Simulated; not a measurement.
ScAgSn: settings compared

Launch command:

```bash
dft run input.yaml --threads 1 --pin off --max-ram 2560MiB --backend cpu --events-out ev --progress --plain --runs-dir out
```

The input file (plane waves):

```yaml
crystal:
  lattice:
    - [3.569133, 6.181918, 0.0]
    - [-3.569133, 6.181918, 0.0]
    - [0.0, 0.0, 4.373473]
  atoms:
    - { symbol: Sc, position: [0.5618, 0.4382, 0.5] }
    - { symbol: Sc, position: [0.4382, 0.0, 0.5] }
    - { symbol: Sc, position: [0.0, 0.5618, 0.5] }
    - { symbol: Ag, position: [0.2434, 0.7566, 0.0] }
    - { symbol: Ag, position: [0.7566, 0.0, 0.0] }
    - { symbol: Ag, position: [0.0, 0.2434, 0.0] }
    - { symbol: Sn, position: [0.6667, 0.6666, 0.0] }
    - { symbol: Sn, position: [0.3333, 0.3334, 0.0] }
    - { symbol: Sn, position: [0.0, 0.0, 0.5] }
  symmetry: { tolerance: 0.0003 }
kpoints:
  mp_grid: { grid: [3, 3, 4], shift: [0, 0, 0] }
magnetization:
  spin_polarized: false
scf:
  occupations: { method: fermi_dirac, width: 0.0108 }
hamiltonian:
  pseudopotentials: { kind: paw }
  xc: pbe
basis:
  ecutwfc: 420
output:
  forces: true
  stress: true
  eigenvalues: true
```

Origin of the cell: a database entry, scaled a little.

Output of this run (shortened):

```
Warning: the atoms were moved onto the symmetric positions of the space group found under crystal.symmetry.tolerance 3.0e-4 (fractional; no operation is sought that the atoms, as they stand i […]
Pseudopotentials: kind: paw
Pseudopotential: Sc, paw, valence charge 11, recommended cutoff 420 eV (normal), Sc.paw
Pseudopotential: Ag, paw, valence charge 19, recommended cutoff 420 eV (normal), Ag.paw
Pseudopotential: Sn, paw, valence charge 14, recommended cutoff 420 eV (normal), Sn.paw
Functional definition: PBE
  exchange = pbe_x(kappa = kappa, mu = beta*pi^2/3)
  correlation = pbe_c(beta = beta)
Crystal: 9 atoms, lattice volume = 192.993 Å³
Basis set: ecut = 420 eV, 3717 PW (Γ), exchange–correlation on 96×96×60 points (8 copies of the dense FFT grid, shifted against one another)
Bands: 80, of which v1, the nominal top of the filled ones, is band 66 counted from 1 (65 counted from 0)
Symmetry: 12 space group operations
[… 8 lines left out …]
Initial density: superposition of atomic densities (neutral atoms: chi_scale 0, normalization atom), corrected by the library's trained network
Functional: x = pbe(κ = 0.804, μ = 0.219515), c = pbe(β = 0.066725)
SCF iter   1: F=—  HF=-47255.853525 eV  Δρ=1.45e-3  dr2=6.13e-3  defer=4
SCF iter   2: F=—  HF=-47255.854694 eV  Δρ=8.38e-4  dr2=2.38e-3  defer=66
SCF iter   3: F=—  HF=-47255.854656 eV  Δρ=2.14e-4  dr2=2.06e-4  defer=66
SCF iter   4: F=—  HF=-47255.854635 eV  Δρ=7.85e-5  dr2=2.22e-5  defer=66
SCF iter   5: F=—  HF=-47255.854727 eV  Δρ=2.59e-5  dr2=2.45e-6  defer=30
SCF iter   6: F=—  HF=-47255.854727 eV  Δρ=1.06e-5  dr2=2.73e-7  defer=30
SCF iter   7: F=-47255.854727 eV  HF=-47255.854727 eV  Δρ=4.97e-6  dr2=6.75e-8
SCF 1 converged in 7 iterations: F = -47255.854727 eV  dr2 = 6.75e-8
SCF converged after 7 iterations
Free energy (F): -47255.854727 eV
Harris-Foulkes:  -47255.854727 eV  (|F-HF|=4.98e-8)
Internal energy: -47255.851290 eV  (E = F + TS)
E sigma→0 (E₀):  -47255.853009 eV
Entropy (-TS):   -0.003437 eV (-0.382 meV/atom)
Fermi energy:    12.973440 eV
--- Per-component energies (eV) ---
  E_band       = -1527.900685
  E_kinetic    = 2929.114138
  E_local      = -13404.226857  (includes V_loc(G=0)·N_el)
  E_nonlocal   = 388.387184
  E_hartree    = 6299.862686
  E_xc         = -2017.969694
  E_vxc        = -1385.123573  (∫ρ·V_xc dr)
  E_paw        = -26985.804663  (= ΣΔE_a)
  E_vpaw       = -2655.804332  (= ΣTr[D̂ρ^β])
  E_aug_tail   = 0.000963  (compensation charges beyond the density's cutoff)
  E_ewald      = -14465.215047
  E_smearing   = -0.003437  (= −TS)
  Σ components = -47255.854727   (vs F -47255.854727, Δ=0.00e0)
--- Forces (eV/Å), atoms counted from 1 ---
  atom   1  Sc     0.046797    -0.000000     0.000000
  atom   2  Sc    -0.023399    -0.040528     0.000000
  atom   3  Sc    -0.023399     0.040528     0.000000
  atom   4  Ag     0.186314    -0.000000     0.000000
  atom   5  Ag    -0.093157    -0.161352     0.000000
  atom   6  Ag    -0.093157     0.161352     0.000000
  atom   7  Sn    -0.000000    -0.000000     0.000000
  atom   8  Sn     0.000000    -0.000000     0.000000
  atom   9  Sn    -0.000000    -0.000000     0.000000
  max |Σ_I F_I| component: 6.48e-17 eV/Å
--- Stress (GPa, compression-positive) ---
        1.023578       0.000000       0.000000
       -0.000000       1.023578       0.000000
        0.000000       0.000000       0.791002
  P = ⅓ Tr σ = 0.9461 GPa (9.461 kbar)
```

The same input was run again with these changes:

1. `scf.n_extra_bands` default → 16; `scf.eigensolver.kind` default → davidson; `basis.precision` default → f64
2. `crystal.symmetry` { tolerance: 0.0003 } → { detect: false }
3. `hamiltonian.dispersion` default → d3bjatm
4. `basis.xc_grid` default → 4; `basis.ecutwfc` 420 → "700 eV"

```json
{"run": "base", "end": "converged", "SCF iterations": "7", "P (GPa)": "0.95", "max force component (eV/Å)": "0.186", "moment (μB)": "–", "ΔE(σ→0) (meV/atom)": "0"}
{"run": "1", "end": "converged", "SCF iterations": "7", "P (GPa)": "0.95", "max force component (eV/Å)": "0.186", "moment (μB)": "–", "ΔE(σ→0) (meV/atom)": "0.00"}
{"run": "2", "end": "converged", "SCF iterations": "7", "P (GPa)": "0.95", "max force component (eV/Å)": "0.186", "moment (μB)": "–", "ΔE(σ→0) (meV/atom)": "0.00"}
{"run": "3", "end": "converged", "SCF iterations": "7", "P (GPa)": "-2.08", "max force component (eV/Å)": "0.189", "moment (μB)": "–", "ΔE(σ→0) (meV/atom)": "–"}
{"run": "4", "end": "converged", "SCF iterations": "7", "P (GPa)": "0.93", "max force component (eV/Å)": "0.187", "moment (μB)": "–", "ΔE(σ→0) (meV/atom)": "-1.39"}
```

Energies are compared only where functional, datasets, charge and starting cell are the same.

Caveats of the base run: the k mesh is coarse if the cell is a metal.

The base run took 11 s on 1 thread of Intel(R) Xeon(R) Platinum 8259CL CPU @ 2.50GHz (Skylake/Cascade Lake), with other jobs on the host, peak memory 0.61 GiB, from the program's own first density.
